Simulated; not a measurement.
**MgS: the effect of functional**

The system is MgS.

```
CELL_PARAMETERS angstrom
3.98009 0.00000 0.00000
-1.99005 3.44686 0.00000
0.00000 0.00000 6.34536
ATOMIC_POSITIONS crystal
S 0.66667 0.33333 0.87924
S 0.33333 0.66667 0.37924
Mg 0.33333 0.66667 0.99575
Mg 0.66667 0.33333 0.49575
```

The cell comes from a database or a generator and needn't be the stable form of this composition.

The cell isn't the ideal one: volume scaled by 0.96.

Alike in all runs:

| Property | Result |
| --- | --- |
| Program | unnamed code |
| Task | single point |
| Potentials or basis | all-electron LAPW, scalar-relativistic |
| Basis error allowed | 0.002 eV/atom |
| k mesh | 8 × 8 × 4 |
| Occupations | fermi-dirac, width 0.05 eV |
| Spin | no spin polarisation |

Question: One run gave: gap on the mesh 3.47 eV; pressure 2.2 GPa; largest force 0.04 eV/Å. Which functional did it use?
A. r2SCAN
B. PBEsol
C. LDA

Answer: B.

| functional | cutoff | gap on the mesh (eV) | pressure (GPa) | largest force (eV/Å) |
| --- | --- | --- | --- | --- |
| LDA | 198 eV (chosen from the basis error) | 3.35 | 0.3 | 0.05 |
| PBEsol | 197 eV (chosen from the basis error) | 3.47 | 2.2 | 0.04 |
| r2SCAN | 197 eV (chosen from the basis error) | 4.34 | 2.7 | 0.05 |

Wall time of the runs with 4 atoms in the input: LDA single point, 7.4 s on 2 threads of Arm Neoverse V2; r2SCAN single point, 8.8 s on 2 threads of Arm Neoverse V2; PBEsol single point, 10 s on 2 threads of Arm Neoverse V1. Each time covers all that its run computed. The hosts were shared, so the times are rough. The program was a development build.
